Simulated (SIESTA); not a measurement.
MgSi under changes of volume

One of the cells (19.645 Å³/atom); the others are scaled copies at fixed shape and fractional positions:

```
Si Mg
1.0
     4.47419    0.00000    0.00000
     0.00000    3.64163    0.00000
    -1.84363    0.00000    4.82286
Si Mg
2 2
Direct
  0.87654 0.75000 0.84686
  0.12346 0.25000 0.15314
  0.34058 0.25000 0.71652
  0.65942 0.75000 0.28348
```

The cell comes from a database or a generator and needn't be the stable form of this composition.

* Program: SIESTA 5.4.2
* Functional: PBEsol
* Potentials or basis: PseudoDojo 0.4 standard (PBEsol files)
* Basis: DZP (energy shift 0.003 Ry; two zetas on semicore shells)
* Grid cutoff: 800 Ry
* Energy shift: 0.003 Ry
* k mesh: 7 × 7 × 6
* Occupations: fermi-dirac, width 0.05 eV
* Spin: no spin polarisation

| volume (Å³/atom) | energy over the lowest point (meV/atom) | pressure (GPa) | largest force (eV/Å) |
| --- | --- | --- | --- |
| 18.104 | 21.58 | 5.4 | 0.317 |
| 18.489 | 10.73 | 3.7 | 0.219 |
| 18.875 | 3.71 | 2.2 | 0.126 |
| 19.645 | 0.00 | -0.5 | 0.071 |
| 20.030 | ? | ? | ? |
| 20.415 | 8.08 | -2.7 | 0.188 |

Question: What does the run at 20.030 Å³/atom give?

Answer: Energy over the lowest point 2.67 meV/atom; pressure -1.7 GPa; largest force 0.121 eV/Å.

Worked out: A Birch-Murnaghan fit of order 3 (a polynomial in V^(-2/3)) to the other rows has its minimum at 19.48 Å³/atom with B0 = V·E''(V) = 64 GPa and B' = 3.5 at fixed shape and positions, which overstates the stiffness. It gives 2.69 meV/atom at 20.030 Å³/atom, against the run's 2.67, and -dE/dV = -1.7 GPa, against -1.7.

Energies are extrapolated to zero smearing.

Caveats: the basis of atomic orbitals isn't converged, which shifts pressures, moduli and gaps.

Run times: 6 timed runs behind this (PBEsol single point; inputs of 4 atoms) took 74 to 84 s of wall time each (median 79 s), on one thread of Arm Neoverse V1. Launch command of the longest: `siesta MgSi.fdf > MgSi.out 2>&1`. The hosts were shared, so the times are rough.
